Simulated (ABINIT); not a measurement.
# ZrSeS (P3m1) in ABINIT: band structure with TB-mBJ

Aim: the band structure of ZrSeS with TB-mBJ.

Program: ABINIT 10.8.3 (patched build). These are calculated values, not measurements. Logs are shortened: lines on timing, memory, paths and dates and some standing lists are left out, and cuts for length are marked. The log counts tension as positive stress, the text compression.

**1. Starting point**

The structure is trigonal, space group P3m1 (No. 156). Conventional cell: a = 3.750 Å, b = 3.750 Å, c = 6.235 Å, α = 90.00°, β = 90.00°, γ = 120.00°. Zr (site symmetry 3m) has 3 S at 2.57 Å and 3 Se at 2.70 Å as nearest neighbours. Se (site symmetry 3m) has 3 Zr at 2.70 Å as nearest neighbours. S (site symmetry 3m) is surrounded by 3 Zr at 2.57 Å.

The cell comes from a database or a generator and needn't be the stable form of this composition.

**2. Band structure, TB-mBJ**

Contents of run.abi:

```
ndtset 2

pp_dirpath "./"
pseudos "Zr.LDA_PW-JTH.xml, Se.LDA_PW-JTH.xml, S.LDA_PW-JTH.xml"

acell 3.7500238339 3.7500238338 6.2348208942 Angstrom
rprim
     1.0000000000     0.0000000000     0.0000000000
    -0.5000000000     0.8660254038     0.0000000000
     0.0000000000     0.0000000000     1.0000000000
ntypat 3
znucl 40 34 16
natom 3
typat 1 2 3
xred
     0.0000000000     0.0000000000     0.0125095500
     0.6666666667     0.3333333333     0.7533784300
     0.3333333333     0.6666666667     0.2341120300

ecut 653.073270 eV
pawecutdg 46.0

ixc -208012
usekden 1
pawxcdev 0

occopt 3
tsmear 0.05 eV

nstep 100
diemix 0.3
optforces 0
optstress 0

iomode 3
prtwf 0
prteig 0
prtebands 0
enunit 1
prtden1 1
prtkden1 1

kptopt1 1
ngkpt1 7 7 4
nshiftk1 1
shiftk1 0.0 0.0 0.0
nband1 16
tolvrs1 1.0e-7

iscf2 -2
getden2 1
getkden2 1
nband2 22
nbdbuf2 4
tolwfr2 1.0e-11
kptopt2 -7
ndivsm2 6
prteig2 1
prtvol2 -3
kptbounds2
     0.0000000000     0.0000000000     0.0000000000
     0.5000000000     0.0000000000     0.0000000000
     0.3333333333     0.3333333333     0.0000000000
     0.0000000000     0.0000000000     0.0000000000
     0.0000000000     0.0000000000     0.5000000000
     0.5000000000     0.0000000000     0.5000000000
     0.3333333333     0.3333333333     0.5000000000
     0.0000000000     0.0000000000     0.5000000000
```

Potentials or basis: JTH PAW LDA v2.0.

Command:

```sh
$ abinit run.abi > log 2>&1
```

run.abo:

```text
.Version 10.8.3 of ABINIT
 DATASET    1 : space group P3 m 1 (#156); Bravais hP (primitive hexag.)
================================================================================
 Values of the parameters that define the memory need for DATASET  1.
     intxc =       0    ionmov =       0      iscf =       7    lmnmax =      18
     lnmax =       6     mgfft =      54  mpssoang =       3    mqgrid =    3598
     natom =       3  nloc_mem =       2    nspden =       1   nspinor =       1
    nsppol =       1      nsym =       6    n1xccc =       1    ntypat =       3
    occopt =       3   xclevel =       2
       mpw =        2898          nfft =       55296          nkpt =          28
 PAW method is used; the additional fine FFT grid is defined by:
   mgfftf=        72    nfftf =    145800
================================================================================
================================================================================

 DATASET    2 : space group P3 m 1 (#156); Bravais hP (primitive hexag.)
================================================================================
 Values of the parameters that define the memory need for DATASET  2.
     intxc =       0    ionmov =       0      iscf =      -2    lmnmax =      18
     lnmax =       6     mgfft =      54  mpssoang =       3    mqgrid =    3598
     natom =       3  nloc_mem =       2    nspden =       1   nspinor =       1
    nsppol =       1      nsym =       6    n1xccc =       1    ntypat =       3
    occopt =       3   xclevel =       2
       mpw =        2906          nfft =       55296          nkpt =          71
 PAW method is used; the additional fine FFT grid is defined by:
   mgfftf=        72    nfftf =    145800
================================================================================
================================================================================

--------------------------------------------------------------------------------
------------- Echo of variables that govern the present computation ------------
--------------------------------------------------------------------------------
 -outvars: echo values of preprocessed input variables --------
            acell      7.0865180117E+00  7.0865180115E+00  1.1782103934E+01 Bohr
              amu      9.12240000E+01  7.89600000E+01  3.20660000E+01
           diemix      3.00000000E-01
             ecut      2.40000000E+01 Hartree
           enunit           1
           getden1          0
           getden2          1
          getkden1          0
          getkden2          1
             iscf1          7
             iscf2         -2
              ixc     -208012
           jdtset        1    2
           kptopt1          1
           kptopt2         -7
         kptrlatt        7    0    0      0    7    0      0    0    4
          kptrlen1     4.71284157E+01
          kptrlen2     3.00000000E+01
            natom           3
            nband1         16
            nband2         22
           nbdbuf1          0
           nbdbuf2          4
           ndtset           2
           ndivsm1          0
           ndivsm2          6
            ngfft          32      32      54
          ngfftdg          45      45      72
             nkpt1         28
             nkpt2         71
            nstep         100
             nsym           6
           ntypat           3
           occopt           3
        optforces           0
        optstress           0
        pawecutdg      4.60000000E+01 Hartree
         pawxcdev           0
        prtebands           0
           prteig1          0
           prteig2          1
          prtkden           1
           prtvol1          0
           prtvol2         -3
            prtwf           0
            rprim      1.0000000000E+00  0.0000000000E+00  0.0000000000E+00
                      -5.0000000000E-01  8.6602540380E-01  0.0000000000E+00
[... 280 lines left out ...]
  3.03E-12  2.82E-12  7.53E-12  1.69E-12  7.12E-12  1.93E-12  7.44E-12  3.03E-12
[... 543 lines left out ...]
  3.19E-12  4.04E-12  9.93E-12  8.24E-12  2.39E-12  3.77E-12  5.89E-12  9.99E-12
  6.40E-12  2.75E-12  2.05E-10  6.63E-08  3.27E-08  1.88E-07
 -1.6720E+00 -8.6195E-01 -8.5757E-01 -8.5745E-01 -3.1906E-01 -2.8960E-01
  2.6799E-02  3.8010E-02  4.0420E-02  9.4876E-02  1.3855E-01  1.4119E-01
  2.0891E-01  2.1003E-01  2.4945E-01  3.2401E-01  3.2697E-01  3.9382E-01
  4.4115E-01  5.0385E-01  5.0784E-01  5.1829E-01
 Non-SCF case, kpt   71 (  0.00000  0.00000  0.50000), residuals and eigenvalues=
  5.82E-12  4.68E-12  6.53E-12  6.00E-12  5.21E-12  5.79E-12  6.70E-12  4.81E-12
  7.35E-12  3.35E-12  6.61E-12  3.29E-12  4.92E-12  3.96E-12  6.81E-12  4.30E-12
  9.69E-12  5.36E-12  9.85E-11  6.80E-09  7.90E-08  7.70E-09
 -1.6720E+00 -8.6198E-01 -8.5742E-01 -8.5742E-01 -3.1968E-01 -2.8959E-01
  2.6099E-02  4.0100E-02  4.0100E-02  9.2443E-02  1.4330E-01  1.4330E-01
  2.0757E-01  2.0757E-01  2.4800E-01  3.2786E-01  3.2786E-01  3.8914E-01
  4.3885E-01  5.0558E-01  5.0558E-01  5.1675E-01

Result for kinetic energy density :

--------------------------------------------------------------------------------
 Total kinetic energy density [Ha/Bohr^3]
)     Maximum=    1.2716E+00  at reduced coord.    0.0000    0.0000    0.0139
)     Minimum=    4.0534E-04  at reduced coord.    0.0000    0.0000    0.4861
   Integrated=    1.9978E+01
--------------------------------------------------------------------------------

--- !ResultsGS
iteration_state: {dtset: 2, }
comment   : Summary of ground state results
lattice_vectors:
- [  7.0865180,   0.0000000,   0.0000000, ]
- [ -3.5432590,   6.1371046,   0.0000000, ]
- [  0.0000000,   0.0000000,  11.7821039, ]
lattice_lengths: [   7.08652,    7.08652,   11.78210, ]
lattice_angles: [ 90.000,  90.000, 120.000, ] # degrees, (23, 13, 12)
lattice_volume:   5.1241198E+02
convergence: {deltae:  0.000E+00, res2:  0.000E+00, residm:  9.991E-12, diffor:  0.000E+00, }
etotal    :  -5.50872662E+01
entropy   :   0.00000000E+00
fermie    :   1.68350528E-01
cartesian_stress_tensor: null
pressure_GPa: null
xred      :
- [  0.0000E+00,   0.0000E+00,   1.2510E-02, Zr]
- [  6.6667E-01,   3.3333E-01,   7.5338E-01, Se]
- [  3.3333E-01,   6.6667E-01,   2.3411E-01,  S]
cartesian_forces: null
force_length_stats: {min: null, max: null, mean: null, }
...

 Integrated electronic density in atomic spheres:
 ------------------------------------------------
 Atom  Sphere_radius  Integrated_density
    1        2.22030          8.89617424
    2        2.21132          4.04095023
    3        1.90380          3.63061800

================================================================================

 ----iterations are completed or convergence reached----

 Mean square residual over all n,k,spin=   53.053E-13; max=  99.912E-13
 reduced coordinates (array xred) for    3 atoms
       0.000000000000      0.000000000000      0.012509550000
       0.666666666667      0.333333333333      0.753378430000
       0.333333333333      0.666666666667      0.234112030000

 cartesian coordinates (angstrom) at end:
    1      0.00000000000000     0.00000000000000     0.07799480371704
    2      1.87501191696667     1.08253863497542     4.69717957660359
    3      0.00000000003333     2.16507726995085     1.45964657622758
 length scales=  7.086518011698  7.086518011509 11.782103934125 bohr
              =  3.750023833900  3.750023833800  6.234820894200 angstroms
 Eigenvalues (   eV  ) for nkpt=  71  k points:
 kpt#   1, nband= 22, wtk=  1.00000, kpt=  0.0000  0.0000  0.0000 (reduced coord)
 -45.49704  -23.45488  -23.33193  -23.33193   -8.85269   -7.65608   -0.05508    1.07019
   1.07019    3.84337    3.98747    3.98747    5.66375    5.66375    6.43906    8.68229
   8.68229   10.21557   10.56031   13.67335   13.67335   16.07355
 kpt#   2, nband= 22, wtk=  1.00000, kpt=  0.0417  0.0000  0.0000 (reduced coord)
 -45.49670  -23.45423  -23.33508  -23.33251   -8.83707   -7.65885   -0.03346    1.05253
   1.07852    3.80888    3.90452    3.93342    5.69428    5.72822    6.45975    8.62066
   8.67118   10.31990   10.66673   13.64877   13.73938   16.04844
 kpt#   3, nband= 22, wtk=  1.00000, kpt=  0.0833  0.0000  0.0000 (reduced coord)
 -45.49605  -23.45219  -23.34495  -23.33448   -8.79123   -7.66690    0.03051    1.00490
   1.10234    3.51320    3.79600    3.89172    5.74148    5.89511    6.52402    8.49330
   8.64344   10.58001   10.96807   13.58600   13.93131   15.93713
 kpt#   4, nband= 22, wtk=  1.00000, kpt=  0.1250  0.0000  0.0000 (reduced coord)
 -45.49516  -23.44873  -23.36090  -23.33790   -8.71776   -7.67930    0.13358    0.94124
   1.13842    3.08402    3.62047    3.88594    5.75194    6.11395    6.62675    8.39082
   8.61421   10.92770   11.39973   13.51596   14.23216   15.50286
 kpt#   5, nband= 22, wtk=  1.00000, kpt=  0.1667  0.0000  0.0000 (reduced coord)
[... 253 lines left out ...]
   1.15320    2.83675    3.16123    3.46203    5.90375    5.98055    7.05625    8.34736
   8.70937   11.46926   12.43168   13.43929   13.82369   14.74921
 kpt#  69, nband= 22, wtk=  1.00000, kpt=  0.0513  0.0513  0.5000 (reduced coord)
 -45.49623  -23.45232  -23.34679  -23.33502   -8.63230   -7.88125    0.78393    0.89893
   1.12333    2.73459    3.46270    3.68473    5.78103    5.85125    6.89930    8.58294
   8.82501   11.03714   12.17985   13.59006   13.86940   14.33542
 kpt#  70, nband= 22, wtk=  1.00000, kpt=  0.0256  0.0256  0.5000 (reduced coord)
 -45.49691  -23.45479  -23.33558  -23.33253   -8.68199   -7.88053    0.72923    1.03430
   1.09988    2.58172    3.77006    3.84191    5.68466    5.71519    6.78779    8.81684
   8.89737   10.71645   12.00434   13.71053   13.81893   14.10342
 kpt#  71, nband= 22, wtk=  1.00000, kpt=  0.0000  0.0000  0.5000 (reduced coord)
 -45.49718  -23.45571  -23.33170  -23.33170   -8.69894   -7.88019    0.71019    1.09119
   1.09119    2.51551    3.89951    3.89951    5.64815    5.64815    6.74847    8.92158
   8.92158   10.58912   11.94184   13.75746   13.75747   14.06143

== END DATASET(S) ==============================================================
================================================================================

 -outvars: echo values of variables after computation  --------
            acell      7.0865180117E+00  7.0865180115E+00  1.1782103934E+01 Bohr
           etotal1    -5.5087266208E+01
            fcart1     9.9999999999E+99  9.9999999999E+99  9.9999999999E+99
                       9.9999999999E+99  9.9999999999E+99  9.9999999999E+99
                       9.9999999999E+99  9.9999999999E+99  9.9999999999E+99
            rprim      1.0000000000E+00  0.0000000000E+00  0.0000000000E+00
                      -5.0000000000E-01  8.6602540380E-01  0.0000000000E+00
                       0.0000000000E+00  0.0000000000E+00  1.0000000000E+00
           strten1     9.9999999999E+99  9.9999999999E+99  9.9999999999E+99
                       9.9999999999E+99  9.9999999999E+99  9.9999999999E+99
           xangst      0.0000000000E+00  0.0000000000E+00  7.7994803717E-02
                       1.8750119170E+00  1.0825386350E+00  4.6971795766E+00
                       3.3333225261E-11  2.1650772700E+00  1.4596465762E+00
             xred      0.0000000000E+00  0.0000000000E+00  1.2509550000E-02
                       6.6666666667E-01  3.3333333333E-01  7.5337843000E-01
                       3.3333333333E-01  6.6666666667E-01  2.3411203000E-01
 Calculation completed.
```

Wall time 5.2 min (1 thread of AMD EPYC 9R45 (Zen 5), shared host); peak memory 0.22 GiB.

Results:

| Item | Value |
| --- | --- |
| Band gap on the k mesh | 1.23 eV, indirect (least direct gap 1.68 eV) |
| Band gap along the path | 1.19 eV, indirect (least direct gap 1.68 eV) |
| Valence electrons inside the program's atomic spheres | Zr 8.90; Se 4.04; S 3.63 |

Levels at the corners of the path, in eV from the valence-band top:
```
point  band 8  band 9  band 10  band 11  band 12  band 13  band 14  band 15  band 16  band 17
    Γ   -2.92   -2.92    -0.14     0.00     0.00     1.68     1.68     2.45     4.69     4.69
    M   -2.69   -2.64    -2.40    -1.62    -1.08     1.31     3.17     3.49     5.24     5.48
    K   -3.32   -2.97    -2.21    -1.83    -1.59     2.41     2.94     3.35     4.51     4.75
    Γ   -2.92   -2.92    -0.14     0.00     0.00     1.68     1.68     2.45     4.69     4.69
    A   -2.90   -2.90    -1.47    -0.09    -0.09     1.66     1.66     2.76     4.93     4.93
    L   -3.06   -2.76    -2.29    -0.93    -0.93     1.19     3.16     3.48     4.91     5.77
    H   -3.16   -3.11    -1.93    -1.91    -1.80     2.44     2.83     3.06     4.89     5.31
    A   -2.90   -2.90    -1.47    -0.09    -0.09     1.66     1.66     2.76     4.93     4.93
```

Caveat: the constant c of TB-mBJ comes from the pseudo density here, which moves gaps by up to 0.3 eV between sets of potentials; the PAW data sets were made with another functional, which shifts forces and pressure a little.
